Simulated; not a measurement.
CsICl₂: settings compared

The input file (plane waves):

```yaml
crystal:
  lattice:
    - [5.531075, 0.0, 0.0]
    - [1.830837, 5.219276, 0.0]
    - [1.830837, 1.297977, 5.055305]
  atoms:
    - { symbol: I, position: [0.5, 0.5, 0.5] }
    - { symbol: Cs, position: [0.0, 0.0, 0.0] }
    - { symbol: Cl, position: [0.2913, 0.2913, 0.2913] }
    - { symbol: Cl, position: [0.7087, 0.7087, 0.7087] }
  symmetry: { tolerance: 0.0003 }
kpoints:
  mp_grid: { grid: [4, 4, 4], shift: [0, 0, 0] }
magnetization:
  spin_polarized: false
scf:
  occupations: { method: methfessel_paxton, width: 0.0115 }
hamiltonian:
  pseudopotentials: { kind: paw }
  xc: pbe
basis:
  ecutwfc: 420
output:
  forces: true
  stress: true
  eigenvalues: true
relax:
  max_steps: 40
  cell: {}
```

Launch command:

```bash
dft run input.yaml --threads 1 --pin off --max-ram 2560MiB --backend cpu --events-out ev --progress --plain --runs-dir out
```

Origin of the cell: a database entry, scaled a little.

Output of this run (shortened):

```
Warning: crystal.lattice misses the space group found at crystal.symmetry.tolerance 3.0e-4 in a digit that the deck types, which is why this is a warning: making the lattice exact moves one o […]
Pseudopotentials: kind: paw
Pseudopotential: I, paw, valence charge 17, recommended cutoff 420 eV (normal), I.paw
Pseudopotential: Cs, paw, valence charge 9, recommended cutoff 420 eV (normal), Cs.paw
Pseudopotential: Cl, paw, valence charge 7, recommended cutoff 420 eV (normal), Cl.paw
Functional definition: PBE
  exchange = pbe_x(kappa = kappa, mu = beta*pi^2/3)
  correlation = pbe_c(beta = beta)
Crystal: 4 atoms, lattice volume = 145.938 Å³
Basis set: ecut = 420 eV, 2821 PW (Γ), exchange–correlation on 80×80×80 points (8 copies of the dense FFT grid, shifted against one another)
Bands: 24, of which v1, the nominal top of the filled ones, is band 20 counted from 1 (19 counted from 0)
Symmetry: 12 space group operations
[… 8 lines left out …]
Initial density: superposition of atomic densities (neutral atoms: chi_scale 0, normalization atom), corrected by the library's trained network
Functional: x = pbe(κ = 0.804, μ = 0.219515), c = pbe(β = 0.066725)
SCF iter   1: F=—  HF=-15347.163380 eV  Δρ=1.01e-3  dr2=2.03e-3
SCF iter   2: F=—  HF=-15347.163226 eV  S|Δr|=    0.00e0  Δρ=5.11e-4  dr2=3.69e-4
SCF iter   3: F=—  HF=-15347.163260 eV  S|Δr|=    0.00e0  Δρ=1.59e-4  dr2=4.49e-5
SCF iter   4: F=—  HF=-15347.163268 eV  S|Δr|=    0.00e0  Δρ=4.33e-5  dr2=2.52e-6
SCF iter   5: F=—  HF=-15347.163270 eV  S|Δr|=    0.00e0  Δρ=8.82e-6  dr2=1.49e-7
SCF iter   6: F=-15347.163270 eV  HF=-15347.163270 eV  S|Δr|=    0.00e0  Δρ=2.83e-6  dr2=1.03e-8
relax step   1: F+E_penalty+E_count = -15347.163270 eV  Δ(F+E_penalty+E_count) = +0.000e0 eV  max|allowed force component| = 8.300e-2 eV/Å  Δτ_max = 0.0000 Å  P = +0.543 GPa  Ω = 145.938 Å³ […]
relax step   2: F+E_penalty+E_count = -15347.178168 eV  Δ(F+E_penalty+E_count) = -1.490e-2 eV  max|allowed force component| = 1.252e-3 eV/Å  Δτ_max = 0.0301 Å  P = +0.415 GPa  Ω = 149.862 Å³ […]
relax step   3: F+E_penalty+E_count = -15347.185831 eV  Δ(F+E_penalty+E_count) = -7.663e-3 eV  max|allowed force component| = 1.384e-2 eV/Å  Δτ_max = 0.0277 Å  P = +0.107 GPa  Ω = 155.149 Å³ […]
relax step   4: F+E_penalty+E_count = -15347.186235 eV  Δ(F+E_penalty+E_count) = -4.035e-4 eV  max|allowed force component| = 6.658e-4 eV/Å  Δτ_max = 0.0066 Å  P = +0.010 GPa  Ω = 156.413 Å³ […]
relax step   5: F+E_penalty+E_count = -15347.186617 eV  Δ(F+E_penalty+E_count) = -3.819e-4 eV  max|allowed force component| = 6.214e-4 eV/Å  Δτ_max = 0.0000 Å  P = +0.010 GPa  Ω = 156.413 Å³  stress off target by 4.42e-2 GPa […]
SCF 5 converged in 7 iterations: F = -15347.186617 eV  dr2 = 9.50e-12
basis re-selected at this cell: Δ(F+E_penalty+E_count) = -3.819e-4 eV, ΔP = -0.000 GPa vs the last step (what re-selecting the basis moved, of the pressure what is left beyond the Pulay corre […]
SCF converged after 7 iterations
Stability not checked: this state was not tested for a lower state beside it, because cold or Methfessel-Paxton smearing, or corrected tetrahedra, fill the levels in a way that the test cannot read (fill_not_monotonic; […]
Free energy (F): -15347.186617 eV
Harris-Foulkes:  -15347.186617 eV  (|F-HF|=1.27e-11)
Internal energy: -15347.186617 eV  (E = F + TS)
E sigma→0 (E₀):  -15347.186617 eV
Fermi energy:    3.823455 eV
--- Per-component energies (eV) ---
  E_band       = -527.052769
  E_kinetic    = 652.071631
  E_local      = -3217.644395  (includes V_loc(G=0)·N_el)
  E_nonlocal   = -5.449147
  E_hartree    = 1484.610607
  E_xc         = -516.558127
  E_vxc        = -498.756674  (∫ρ·V_xc dr)
  E_paw        = -11198.868598  (= ΣΔE_a)
  E_vpaw       = -426.495708  (= ΣTr[D̂ρ^β])
  E_aug_tail   = 0.000172  (compensation charges beyond the density's cutoff)
  E_ewald      = -2545.348759
  E_smearing   = -0.000000  (= −TS)
  Σ components = -15347.186617   (vs F -15347.186617, Δ=0.00e0)
--- Forces (eV/Å), atoms counted from 1 ---
  atom   1  I     -0.000000    -0.000000     0.000000
  atom   2  Cs    -0.000000    -0.000000     0.000000
  atom   3  Cl    -0.000621    -0.000441    -0.000342
  atom   4  Cl     0.000621     0.000441     0.000342
  max |Σ_I F_I| component: 4.61e-18 eV/Å
--- Stress (GPa, compression-positive) ---
        0.021341       0.020130       0.015614
        0.020130       0.007219       0.011070
        0.015614       0.011070       0.001535
  P = ⅓ Tr σ = 0.0100 GPa (0.100 kbar)
--- Relaxed structure (4 steps of the walk, 4 accepted, 1 SCFs on fresh bases) ---
  F+E_penalty+E_count = -15347.186617 eV   max|allowed force component| = 6.214e-4 eV/Å   (the final SCF, on the basis selected at the relaxed cell)
  cell:  # Å, volume = 156.4129 Å³
    - [5.661052, 0.001212, 0.000940]
    - [1.875005, 5.341523, 0.000944]
    - [1.875005, 1.329293, 5.173476]
  atoms:
    - { symbol: I, position: [0.500000, 0.5, 0.5] }
    - { symbol: Cs, position: [-1.883e-19, -1.305e-19, 1.072e-19] }
    - { symbol: Cl, position: [0.296512, 0.296512, 0.296512] }
    - { symbol: Cl, position: [0.703488, 0.703488, 0.703488] }
```

The same input was run again with these changes:

1. `scf.n_extra_bands` default → 8; `scf.occupations.method` methfessel_paxton → fermi_dirac; `scf.occupations.width` 0.0115 → 0.005
2. `accuracy` default → medium; `kpoints.mp_grid.shift` [0, 0, 0] → [0.5, 0.5, 0.5]
3. `hamiltonian.xc` pbe → lc_wpbe; `scf.algorithm` default → direct_min
4. `basis.ecutwfc` 420 → "80 eV"; `scf.max_iter` default → 60

```
 run                       end  SCF iterations  volume (Å³/atom)  max force component (eV/Å)  moment (μB)  ΔE(σ→0) (meV/atom)
base                 converged              28             39.10                       0.001            –                   0
   1                 converged              28             39.10                       0.001            –                0.00
   2                 converged              28             39.11                       0.001            –                0.03
   3             input refused               0                 –                           –            –                   –
   4  relaxation steps ran out             484                 –                           –            –                   –
```

Energies are compared only where functional, datasets, charge and starting cell are the same.

Caveats of the base run: no spin-orbit coupling, though heavy elements are present; the relaxation held the start's symmetry, so the end may be a saddle point.

The base run ran for 34 s on 1 thread of Arm Neoverse N1, on a shared host, peak memory 0.43 GiB, from the program's own first density.
